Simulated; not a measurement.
Relaxed structure of benzene on the (111) surface of InP, one molecule per 61.5 Å² (the molecule's atoms stand last):

```yaml
crystal:
  lattice:
    - [8.42881, 0.00000, 0.00000]
    - [-4.21440, 7.29956, 0.00000]
    - [0.00000, 0.00000, 26.67451]
  atoms:
    - { symbol: P, position: [0.50000, 0.00000, 0.29991] }
    - { symbol: P, position: [0.50000, 0.50000, 0.29991] }
    - { symbol: P, position: [0.00000, 0.00000, 0.29991] }
    - { symbol: P, position: [0.00000, 0.50000, 0.29991] }
    - { symbol: In, position: [0.16667, 0.83333, 0.33216] }
    - { symbol: In, position: [0.16667, 0.33333, 0.33216] }
    - { symbol: In, position: [0.66667, 0.83333, 0.33216] }
    - { symbol: In, position: [0.66667, 0.33333, 0.33216] }
    - { symbol: P, position: [0.66667, 0.83340, 0.43913] }
    - { symbol: P, position: [0.66680, 0.33351, 0.43997] }
    - { symbol: P, position: [0.16601, 0.83145, 0.43984] }
    - { symbol: P, position: [0.16629, 0.33342, 0.43976] }
    - { symbol: In, position: [0.33440, 0.66666, 0.45865] }
    - { symbol: In, position: [0.33250, 0.16541, 0.45634] }
    - { symbol: In, position: [0.83273, 0.66692, 0.45798] }
    - { symbol: In, position: [0.83292, 0.16613, 0.45774] }
    - { symbol: C, position: [0.33710, 0.50994, 0.59655] }
    - { symbol: C, position: [0.26847, 0.62926, 0.60246] }
    - { symbol: C, position: [0.36775, 0.79107, 0.62985] }
    - { symbol: C, position: [0.53560, 0.83354, 0.65127] }
    - { symbol: C, position: [0.60432, 0.71437, 0.64531] }
    - { symbol: C, position: [0.50509, 0.55258, 0.61795] }
    - { symbol: H, position: [0.25966, 0.38413, 0.57496] }
    - { symbol: H, position: [0.13717, 0.59585, 0.58577] }
    - { symbol: H, position: [0.31412, 0.88414, 0.63446] }
    - { symbol: H, position: [0.61312, 0.95975, 0.67267] }
    - { symbol: H, position: [0.73545, 0.74767, 0.66205] }
    - { symbol: H, position: [0.55885, 0.45966, 0.61320] }
```

Computed with an electronic-structure code, DFT PBE, scalar-relativistic, plane waves, PAW. Cutoff 420 eV; k points 2×2×1 on the computed 28-atom cell (Γ-centred); Gaussian smearing, width 0.05 eV; no spin polarisation. The cell repeats along c with a dipole correction in the vacuum.

The slab and the molecular layer are also computed alone at these places.

Task: How does the adsorption energy per molecule split into interaction and deformation?

Result: E_ads = -0.047 eV: interaction of the rigid parts -0.042 eV, deformation of the slab +0.001 eV, deformation of the molecule with its lateral interactions -0.006 eV.

Task: How much charge moves across the plane at z = 13.79 Å, midway between slab and molecule?

Result: No net charge (under 0.01 e); half the integral of |Δρ| is 0.06 e.

Wall-clock times, where recorded: PBE cell relaxation (2 atoms), 3.9 s on 2 threads; PBE single point (3 runs, 12 to 28 atoms), 5 to 22 s each on 4 threads; PBE relaxation (5 runs, 12 to 28 atoms), 12 s to 7.3 min each on 4 threads. They ran on various Arm Neoverse and Intel Xeon processors. Launch command of the longest: `dft run input.yaml --threads 4 --pin off --max-ram 10240MiB --backend cpu --events-out ev --progress --plain --runs-dir out`. Each time covers all that its run computed. The hosts were shared, and the program was a development build.
